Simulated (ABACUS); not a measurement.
Set up this calculation in ABACUS 3.10.1, as the native input.

* Task: single point
* Functional: PBE
* Potentials or basis: PseudoDojo NC SR 0.4.1 PBE standard
* Cutoff: 1361 eV
* Density cutoff: 5442 eV
* Basis: DZP LCAO (the cutoffs set its grid)
* k mesh: 5 × 5 × 5
* Occupations: fermi-dirac, width 0.05 eV
* Spin: no spin polarisation
* Radial cutoff of the potentials (pseudo_rcut): 7 bohr
* Orbital files: Co Co_confined-atom_7au_3s2p2d1f.orb, Ti Ti_confined-atom_7au_3s2p2d1f.orb
* SCF threshold on the density: 1e-07
* Max SCF steps: 100
* Eigensolver: genelpa
* Mixing: broyden
* Mixing share: 0.7
* Symmetry key: 1

TiCo3:

```
Co Ti
1.0
     3.57100    0.00000    0.00000
     0.00000    3.57100    0.00000
     0.00000    0.00000    3.57100
Co Ti
3 1
Direct
  0.50000 0.50000 0.00000
  0.50000 0.00000 0.50000
  0.00000 0.50000 0.50000
  0.00000 0.00000 0.00000
```

These files were run (other wordings do the same):

INPUT

```
INPUT_PARAMETERS
suffix              TiCo3
calculation         scf
basis_type          lcao
pseudo_dir          ./
orbital_dir         ./
symmetry            1
dft_functional      pbe
ecutwfc             100
pseudo_rcut         7
nspin               1
nbands              39
ks_solver           genelpa
smearing_method     fd
smearing_sigma      0.00367493
scf_thr             1e-07
scf_nmax            100
mixing_type         broyden
mixing_beta         0.7
cal_force           1
cal_stress          1
out_mul             1
```

STRU

```
ATOMIC_SPECIES
Co 58.9332 Co.upf
Ti 47.8670 Ti.upf

NUMERICAL_ORBITAL
Co_confined-atom_7au_3s2p2d1f.orb
Ti_confined-atom_7au_3s2p2d1f.orb

LATTICE_CONSTANT
1.8897261246

LATTICE_VECTORS
3.5710000000 0.0000000000 0.0000000000
0.0000000000 3.5710000000 0.0000000000
0.0000000000 0.0000000000 3.5710000000

ATOMIC_POSITIONS
Direct

Co
0.0
3
0.5000000000 0.5000000000 0.0000000000 1 1 1
0.5000000000 0.0000000000 0.5000000000 1 1 1
0.0000000000 0.5000000000 0.5000000000 1 1 1

Ti
0.0
1
0.0000000000 0.0000000000 0.0000000000 1 1 1
```

KPT

```
K_POINTS
0
Gamma
5 5 5 0 0 0
```

Potentials or basis: PseudoDojo NC SR 0.4.1 PBE standard, DZP LCAO (the cutoffs set its grid).

Command:

```console
$ OMP_NUM_THREADS=1 mpirun -np 4 abacus > log
```

It gave:

- Pressure: 1.2 GPa
- Band gap on the k mesh: none (metal or under the smearing width)
- Mulliken charges: Co -0.08, +0.19; Ti -0.03 e

Caveat: the atomic orbitals were generated for these runs and aren't a published set; Mulliken charges move with the basis; the basis of atomic orbitals isn't converged, which shifts pressures, moduli and gaps.

Run time: 21 s on 4 MPI ranks on Intel(R) Xeon(R) Platinum 8375C CPU @ 2.90GHz (Ice Lake) (shared host), peak memory 0.56 GiB a rank.
